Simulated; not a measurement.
Geometry optimisation: input, command and trajectory.

```yaml
crystal:
  lattice:
    - [5.1573926265, 0.0, 0.0]
    - [-2.5786963133, 4.4664330318, 0.0]
    - [0.0, 0.0, 4.20124485]
  atoms:
    - { symbol: Ga, position: [0.33333333, 0.66666667, 0.75] }
    - { symbol: Ga, position: [0.66666667, 0.33333333, 0.25] }
    - { symbol: Cu, position: [0.16538904, 0.33077807, 0.25] }
    - { symbol: Cu, position: [0.66922193, 0.83461096, 0.25] }
    - { symbol: Cu, position: [0.16538904, 0.83461096, 0.25] }
    - { symbol: Cu, position: [0.83461096, 0.66922193, 0.75] }
    - { symbol: Cu, position: [0.33077807, 0.16538904, 0.75] }
    - { symbol: Cu, position: [0.83461096, 0.16538904, 0.75] }
basis:
  ecutwfc: 420
kpoints:
  mp_grid: { grid: [6, 6, 4] }
hamiltonian:
  xc: pbe
scf:
  occupations: { method: gaussian, width: 0.1 }
  lower_state_search: "off"
output:
  forces: true
  stress: true
  eigenvalues: true
relax:
  adjacent_minimum: "off"
  f_tol: 0.04
  max_steps: 70
  cell: { stress_tol: 0.4 }
```

```bash
dft run input.yaml --threads 1 --pin off --max-ram 2560MiB --backend cpu --events-out ev --progress --plain --runs-dir out
```

The calculation used DFT PBE, scalar-relativistic, plane waves, PAW.

Of 6 frames 6 are shown, positions in Å and forces in eV/Å; the SCF threshold varies from step to step. Steps run on the plane waves of an earlier cell, with a Pulay correction in the pressure. The basis is chosen afresh for the last frame, the zero of the energies, and at times for earlier ones too; energy and pressure step there, also at an unchanged geometry.

```xyz
8
Lattice="5.1574 0.0000 0.0000 -2.5787 4.4664 0.0000 0.0000 0.0000 4.2012" Properties=species:S:1:pos:R:3:forces:R:3 pbc="T T T" step=1 free_energy_over_end_meV_per_atom=13.82 pressure_GPa=6.86
Ga    0.0000    2.9776    3.1509    0.0000    0.0000    0.0000
Ga    2.5787    1.4888    1.0503    0.0000    0.0000    0.0000
Cu    0.0000    1.4774    1.0503    0.0000    0.0103    0.0000
Cu    1.2992    3.7277    1.0503   -0.0089   -0.0052    0.0000
Cu   -1.2992    3.7277    1.0503    0.0089   -0.0052    0.0000
Cu    2.5787    2.9890    3.1509    0.0000   -0.0103    0.0000
Cu    1.2795    0.7387    3.1509    0.0089    0.0052    0.0000
Cu    3.8779    0.7387    3.1509   -0.0089    0.0052    0.0000
8
Lattice="5.2122 0.0000 0.0000 -2.6061 4.5139 0.0000 0.0000 0.0000 4.2265" Properties=species:S:1:pos:R:3:forces:R:3 pbc="T T T" step=2 free_energy_over_end_meV_per_atom=3.67 pressure_GPa=2.86
Ga    0.0000    3.0093    3.1699    0.0000    0.0000    0.0000
Ga    2.6061    1.5046    1.0566    0.0000    0.0000    0.0000
Cu    0.0000    1.4922    1.0566    0.0000    0.0061    0.0000
Cu    1.3138    3.7678    1.0566   -0.0053   -0.0031    0.0000
Cu   -1.3138    3.7678    1.0566    0.0053   -0.0031    0.0000
Cu    2.6061    3.0217    3.1699    0.0000   -0.0061    0.0000
Cu    1.2923    0.7461    3.1699    0.0053    0.0031    0.0000
Cu    3.9199    0.7461    3.1699   -0.0053    0.0031    0.0000
8
Lattice="5.2641 0.0000 0.0000 -2.6321 4.5589 0.0000 0.0000 0.0000 4.2300" Properties=species:S:1:pos:R:3:forces:R:3 pbc="T T T" step=3 free_energy_over_end_meV_per_atom=0.77 pressure_GPa=0.19
Ga    0.0000    3.0393    3.1725    0.0000    0.0000    0.0000
Ga    2.6321    1.5196    1.0575    0.0000    0.0000    0.0000
Cu    0.0000    1.5065    1.0575    0.0000    0.0014    0.0000
Cu    1.3274    3.8057    1.0575   -0.0012   -0.0007    0.0000
Cu   -1.3274    3.8057    1.0575    0.0012   -0.0007    0.0000
Cu    2.6321    3.0524    3.1725    0.0000   -0.0014    0.0000
Cu    1.3046    0.7532    3.1725    0.0012    0.0007    0.0000
Cu    3.9595    0.7532    3.1725   -0.0012    0.0007    0.0000
8
Lattice="5.2811 0.0000 0.0000 -2.6405 4.5736 0.0000 0.0000 0.0000 4.2166" Properties=species:S:1:pos:R:3:forces:R:3 pbc="T T T" step=4 free_energy_over_end_meV_per_atom=0.49 pressure_GPa=-0.18
Ga    0.0000    3.0490    3.1625    0.0000    0.0000    0.0000
Ga    2.6405    1.5245    1.0542    0.0000    0.0000    0.0000
Cu    0.0000    1.5111    1.0542    0.0000    0.0004    0.0000
Cu    1.3319    3.8180    1.0542   -0.0003   -0.0002    0.0000
Cu   -1.3319    3.8180    1.0542    0.0003   -0.0002    0.0000
Cu    2.6405    3.0624    3.1625    0.0000   -0.0004    0.0000
Cu    1.3087    0.7556    3.1625    0.0003    0.0002    0.0000
Cu    3.9724    0.7556    3.1625   -0.0003    0.0002    0.0000
8
Lattice="5.2940 0.0000 0.0000 -2.6470 4.5847 0.0000 0.0000 0.0000 4.1910" Properties=species:S:1:pos:R:3:forces:R:3 pbc="T T T" step=5 free_energy_over_end_meV_per_atom=0.33 pressure_GPa=0.04
Ga    0.0000    3.0565    3.1432    0.0000    0.0000    0.0000
Ga    2.6470    1.5282    1.0477    0.0000    0.0000    0.0000
Cu    0.0000    1.5148    1.0477    0.0000   -0.0020    0.0000
Cu    1.3351    3.8273    1.0477    0.0018    0.0010    0.0000
Cu   -1.3351    3.8273    1.0477   -0.0018    0.0010    0.0000
Cu    2.6470    3.0699    3.1432    0.0000    0.0020    0.0000
Cu    1.3118    0.7574    3.1432   -0.0018   -0.0010    0.0000
Cu    3.9821    0.7574    3.1432    0.0018   -0.0010    0.0000
8
Lattice="5.2940 0.0000 0.0000 -2.6470 4.5847 0.0000 0.0000 0.0000 4.1910" Properties=species:S:1:pos:R:3:forces:R:3 pbc="T T T" step=6 free_energy_over_end_meV_per_atom=0.00 pressure_GPa=0.01
Ga    0.0000    3.0565    3.1432    0.0000    0.0000    0.0000
Ga    2.6470    1.5282    1.0477    0.0000    0.0000    0.0000
Cu    0.0000    1.5148    1.0477    0.0000   -0.0021    0.0000
Cu    1.3351    3.8273    1.0477    0.0018    0.0010    0.0000
Cu   -1.3351    3.8273    1.0477   -0.0018    0.0010    0.0000
Cu    2.6470    3.0699    3.1432    0.0000    0.0021    0.0000
Cu    1.3118    0.7574    3.1432   -0.0018   -0.0010    0.0000
Cu    3.9821    0.7574    3.1432    0.0018   -0.0010    0.0000
```

Time: 36 s on 1 thread of Intel(R) Xeon(R) 6975P-C (Granite Rapids), on a shared host, peak memory 0.53 GiB.

The k mesh is coarse.